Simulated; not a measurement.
# BaSrO2: energy against volume in PBE, exact exchange and the RPA

One table from this session's results is given with a row withheld; the runs are named, their logs left out.

The runs shown are made with an electronic-structure code. PBE orbitals, norm-conserving pseudopotentials, plane waves. Spin-unpolarised throughout; all numbers are computed.

### The system as given

The cell was relaxed beforehand with r2SCAN; volume changes: +0 %, -5 %, +5 %, -10 %, +10 %.

The symmetry is P4/mmm (No. 123, tetragonal); a = 3.800 Å, c = 5.368 Å in the conventional setting, 19.38 Å³ an atom. Ba has 6 O at 2.68–2.69 Å; Sr has 6 O at 2.68–2.69 Å; O has 2 Ba at 2.68 Å and 4 Sr at 2.69 Å; O has 2 Sr at 2.68 Å and 4 Ba at 2.69 Å.

Structure file:

```xyz
4
Lattice="3.7996 0.0000 0.0000 0.0000 3.7996 0.0000 0.0000 0.0000 5.3684" Properties=species:S:1:pos:R:3 pbc="T T T"
Ba    1.8998    1.8998    2.6842
Sr    0.0000    0.0000    0.0000
O     1.8998    1.8998    0.0000
O     0.0000    0.0000    2.6842
```

The first run:

input.yaml reads:

```yaml
crystal:
  lattice:
    - [3.7995849988, 0.0, 0.0]
    - [0.0, 3.7995849988, 0.0]
    - [0.0, 0.0, 5.3684117347]
  atoms:
    - { symbol: Ba, position: [0.5, 0.5, 0.5] }
    - { symbol: Sr, position: [0.0, 0.0, 0.0] }
    - { symbol: O, position: [0.5, 0.5, 0.0] }
    - { symbol: O, position: [0.0, 0.0, 0.5] }
kpoints:
  mp_grid: { grid: [4, 4, 2] }
hamiltonian:
  xc: pbe
  pseudopotentials: { kind: nc }
scf:
  occupations: { method: fixed }
output:
  rpa_energy:
    ecut_chi_ladder: [153, 171, 190, 211, 231]
    long_wavelength: optical_limit
basis:
  ecutwfc: 1240.0
```

Steps of the session up to this table: The unscaled cell; Volume -5 %; Volume +5 %; Volume -10 %; Volume +10 %.

One of the session's tables, all rows but one given; the rest of the session is left out.

Energies in meV/atom from the unscaled cell:

| volume (Å³/atom) | PBE | exact exchange | EXX+RPA | RPA correlation |
| --- | --- | --- | --- | --- |
| 17.438 | 80.6 | 118.0 | 60.8 | -57.2 |
| 18.407 | ? | ? | ? | ? |
| 19.376 | 0.0 | 0.0 | 0.0 | 0.0 |
| 20.345 | 1.2 | -9.3 | 14.0 | 23.3 |
| 21.313 | 21.6 | 4.6 | 40.8 | 36.2 |

Estimate the missing values for volume (Å³/atom) = 18.407.

Worked estimate for «PBE». A straight line through the neighbours (17.438, 80.6) and (19.376, 0.0) gives 80.6 + (0.0 − 80.6) × (18.407 − 17.438) / (19.376 − 17.438) = 40.3; a parabola fitted to 3 rows on both sides gives 26.5.

The run gave: PBE: 23.9; exact exchange: 39.5; EXX+RPA: 12.9; RPA correlation: -26.5. In «PBE» the line misses by +16.4 and the parabola by +2.6.

Limits of these values: The curve is too rough to resolve B₀ and B₀′ of EXX+RPA; its minimum, near 19.3 Å³/atom, is a rough guide.

Cost: 5 timed runs behind this (inputs of 4 atoms) needed 5.6 to 8.3 min of wall time each (median 6.5 min), on one NVIDIA H100 GPU, with 2 threads of AMD EPYC 7R13 (Zen 3). The hosts were shared with other jobs. The program was a development build.
